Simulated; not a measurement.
## Lattice energy of solid OF2

Method: DFT PBE+D3(BJ), scalar-relativistic, plane waves, PAW.

Cutoff 420 eV; k points 2×6×4 on the computed 12-atom cell (Γ-centred); Gaussian smearing, width 0.02 eV; no spin polarisation.

The relaxed primitive cell holds 4 OF2 (symmetry kept; residual pressure 0.01 GPa). Each molecule is also computed alone in a box with 9 Å or more between images, first as cut from the crystal, then relaxed.

```cif
data_structure
_symmetry_space_group_name_H-M 'Pnma'
_symmetry_Int_Tables_number 62
_cell_length_a 10.1470
_cell_length_b 3.4538
_cell_length_c 5.8619
_cell_angle_alpha 90.000
_cell_angle_beta 90.000
_cell_angle_gamma 90.000
_cell_volume 205.44
loop_
_atom_site_label
_atom_site_type_symbol
_atom_site_symmetry_multiplicity
_atom_site_Wyckoff_symbol
_atom_site_fract_x
_atom_site_fract_y
_atom_site_fract_z
_atom_site_occupancy
O1 O 4 c 0.37884 0.25000 0.89773 1
F1 F 4 c 0.95206 0.25000 0.80899 1
F2 F 4 c 0.24515 0.25000 0.82671 1
```

How strongly is the crystal bound?

-0.103 eV (-9.9 kJ/mol) a molecule against the relaxed free molecules, without zero-point or thermal terms. Free molecules keep the site symmetry that they have in the crystal, and one conformer stands for all of a formula. The molecules are strained by 0.000 eV each in the crystal, which takes 51.4 Å³ a molecule. The gap on the mesh is 2.72 eV in the crystal and 3.22 eV between the free molecule's highest filled and lowest empty level.

Cost: 3 runs of about 0.77 core-minutes in all, on Arm Neoverse V1 (shared hosts).